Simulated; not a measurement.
## How CuCl answers to pressure

```
Cu Cl
1.0
     3.91000    0.00000    0.00000
    -1.95500    3.38616    0.00000
     0.00000    0.00000    6.42000
Cu Cl
2 2
Direct
  0.33333 0.66667 0.00000
  0.66667 0.33333 0.50000
  0.33333 0.66667 0.38500
  0.66667 0.33333 0.88500
```

The geometry is COD entry 9008865, unchecked; take it as a test cell.

Method: DFT, PBEsol, all-electron LAPW, scalar-relativistic.

The runs use a Γ-centred 12×12×7 k mesh, Fermi–Dirac smearing of 0.03 eV, basis error target 1 meV/atom, no spin polarisation.

The cell is scaled evenly with fractional coordinates held. Semilocal gaps are too small, but their slopes carry over better.

```json
{"V/V(cell)": "0.9600", "P (GPa)": "-4.54", "gap on the k mesh (eV)": "0.401"}
{"V/V(cell)": "0.9800", "P (GPa)": "-5.26", "gap on the k mesh (eV)": "0.369"}
{"V/V(cell)": "0.9900", "P (GPa)": "-5.59", "gap on the k mesh (eV)": "0.354"}
{"V/V(cell)": "1.0000", "P (GPa)": "-5.89", "gap on the k mesh (eV)": "0.339"}
{"V/V(cell)": "1.0100", "P (GPa)": "-6.16", "gap on the k mesh (eV)": "0.325"}
{"V/V(cell)": "1.0200", "P (GPa)": "-6.42", "gap on the k mesh (eV)": "0.312"}
{"V/V(cell)": "1.0400", "P (GPa)": "-6.88", "gap on the k mesh (eV)": "0.288"}
{"V/V(cell)": "1.0600", "P (GPa)": "-7.28", "gap on the k mesh (eV)": "0.265"}
```

(1) From the rows at 0.9900 and 1.0100, what is the bulk modulus at the cell's volume?

(2) What are the gap's volume deformation potential and pressure coefficient?

(3) Predict the row at V/V(cell) = 0.9400. How far is a linear estimate of P off?

Answers

(1) B = −ΔP/Δln V = −[(-6.16) − (-5.59)]/0.02000 = 28.5 GPa. This is the modulus at -5.89 GPa, not at zero pressure.

(2) dEg/dln V = (0.325 − 0.354)/0.02000 = -1.45 eV, and dEg/dP = −(dEg/dln V)/B = 51 meV/GPa: pressure widens the gap.

(3) P = -3.71 GPa, gap 0.435 eV. The linear estimate P(cell) − B ln(V/V(cell)) = -4.13 GPa misses by 0.42 GPa, since the modulus grows under compression.

Run times: 9 timed runs behind this (inputs of 4 atoms) took 2 to 2.5 min of wall time each (median 2.1 min), on one thread of Arm Neoverse V2. Launch command: `dft run input.yaml --threads 1 --pin off --max-ram 6144MiB --backend cpu --events-out ev --progress --plain --runs-dir out`. The hosts were shared, so the times are rough. The program was a development build.
